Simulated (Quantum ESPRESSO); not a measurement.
AlPt3 in Quantum ESPRESSO: the effect of pseudo set

The system is AlPt3.

```
Pt Al
1.0
     3.88993    0.00000    0.00000
     0.00000    3.88993    0.00000
     0.00000    0.00000    3.88993
Pt Al
3 1
Direct
  0.50000 0.00000 0.50000
  0.50000 0.50000 0.00000
  0.00000 0.50000 0.50000
  0.00000 0.00000 0.00000
```

The cell comes from a database or a generator and needn't be the stable form of this composition.

Alike in all runs:

| Property | Result |
| --- | --- |
| Program | Quantum ESPRESSO 7.5 |
| Task | band structure |
| Functional | LDA |
| k mesh | 7 × 7 × 7 |
| Occupations | fermi-dirac, width 0.05 eV |
| Spin | no spin polarisation |

```tsv
pseudo set	cutoff	pressure (GPa)
GBRV 1.5 LDA	612 eV	-8.4
JTH 2.0 LDA	490 eV	?
PseudoDojo 0.4.1 SR LDA standard	1034 eV	-8.8
PseudoDojo 0.4.1 SR LDA stringent	1034 eV	-8.8
```

Q: What does the run with pseudo set JTH 2.0 LDA give?

A: Pressure -7.8 GPa.

Caveats: the cutoff is low for these files, which shifts pressure and relaxed volume (some runs).

The runs don't all hold the same shells in valence.

Time and hardware: 4 timed runs behind this (LDA band structure; inputs of 4 atoms) took 64 s to 3.7 min of wall time each, on one thread of Arm Neoverse V2. The hosts were shared, so the times are rough.
